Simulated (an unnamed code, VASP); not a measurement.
## CuO (Tenorite) in VASP and in the unnamed code

File INCAR:

```
PREC     = Accurate       # precision mode
ENCUT    = 520            # plane-wave cutoff, eV
EDIFF    = 1E-6           # SCF threshold, eV
ISMEAR   = -1             # smearing method
SIGMA    = 0.03           # smearing width, eV
LREAL    = F              # projectors in reciprocal space
LASPH    = T              # aspherical terms in the spheres
NELM     = 80             # most SCF steps
ALGO     = Normal         # electronic algorithm
ISIF     = 2              # what is computed and relaxed
LWAVE    = F              # write WAVECAR
LCHARG   = T              # write CHGCAR
GGA      = PS             # functional
LELF     = T              # ELF
LVHAR    = T            
NBANDS   = 25             # bands
```

The input KPOINTS:

```
regular mesh
0
Gamma
  6 6 3
```

POSCAR

```
CuO
1.0
    2.3446500000     -1.7134000000      0.0000000000
    2.3446500000      1.7134000000      0.0000000000
   -0.8605543552      0.0000000000      5.0594363927
Cu O
2 2
Direct
    0.4968000000      0.0032000000      0.5000000000
    0.0032000000      0.4968000000      0.0000000000
    0.4056000000      0.5714000000      0.7537000000
    0.5714000000      0.4056000000      0.2537000000
```

File input.yaml:

```yaml
crystal:
  lattice:
    - [2.34465, -1.7134, 0.0]
    - [2.34465, 1.7134, 0.0]
    - [-0.8605543552, 0.0, 5.0594363927]
  atoms:
    - { symbol: Cu, position: [0.4968, 0.0032, 0.5] }
    - { symbol: Cu, position: [0.0032, 0.4968, 0.0] }
    - { symbol: O, position: [0.4056, 0.5714, 0.7537] }
    - { symbol: O, position: [0.5714, 0.4056, 0.2537] }
kpoints:
  mp_grid: { grid: [6, 6, 3] }
scf:
  occupations: { method: fermi_dirac, width: 0.03 }
hamiltonian:
  xc: pbesol
  pseudopotentials: { kind: all_electron, lapw: { basis_error: 0.002 } }
output:
  forces: true
  stress: true
  eigenvalues: true
```

Alike in both runs: task single point; functional PBEsol; k mesh 6 × 6 × 3; occupations fermi-dirac, width 0.03 eV; no spin polarisation.

|  | VASP | unnamed code |
| --- | --- | --- |
| version | VASP 6.6.1 | unnamed code |
| potentials or method | VASP PAW PBE potentials, release 64 (Cu, O) | all-electron LAPW, scalar-relativistic |
| plane-wave cutoff (eV) | 520 | see its input |

|  | VASP | unnamed code | unnamed code less VASP |
| --- | --- | --- | --- |
| gap on the k mesh at the Fermi level (eV) | none | none | - |
| pressure (GPa) | -2.0 | -2.7 | -0.65 |
| largest component of the traceless stress (GPa) | 1.83 | 2.16 | +0.328 |
| rms of the force components (eV/Å) | 0.415 | 0.408 | -0.0067 |

Atom by atom the forces differ by 0.020 eV/Å (rms over components). A gap of «none» marks a metal or a gap that the smearing closes. The unnamed code ran all-electron here, so the differences hold the error of VASP's frozen core and of both bases.

Caveats: the k mesh is coarse (spacing up to 0.41 Å⁻¹), so the values aren't converged; the run has no spin polarisation; semilocal functionals often make such compounds metallic where correlation or magnetic order opens a gap, which also shifts bond lengths; the PAW data sets were made with another functional, which shifts forces and pressure a little (VASP); the k mesh is thin for a metal, which can move the energy by tens of meV per atom (unnamed code).

Time and hardware:

|  | VASP | unnamed code |
| --- | --- | --- |
| wall time | not given | 16 s |
| run on | 1 core | 2 threads |
| processor | Intel Xeon Platinum 8488C (Sapphire Rapids) | AMD EPYC 7R43 (Zen 3) |
| launch command | `mpirun -np 1 vasp_std > vasp.out` | `dft run input.yaml --threads 2 --pin off --max-ram 8192MiB --backend cpu --events-out ev --progress --plain --runs-dir out` |

Each time is that of a single run on a shared host, so it is rough. A time includes anything else that the run computed. The unnamed code was a development build.
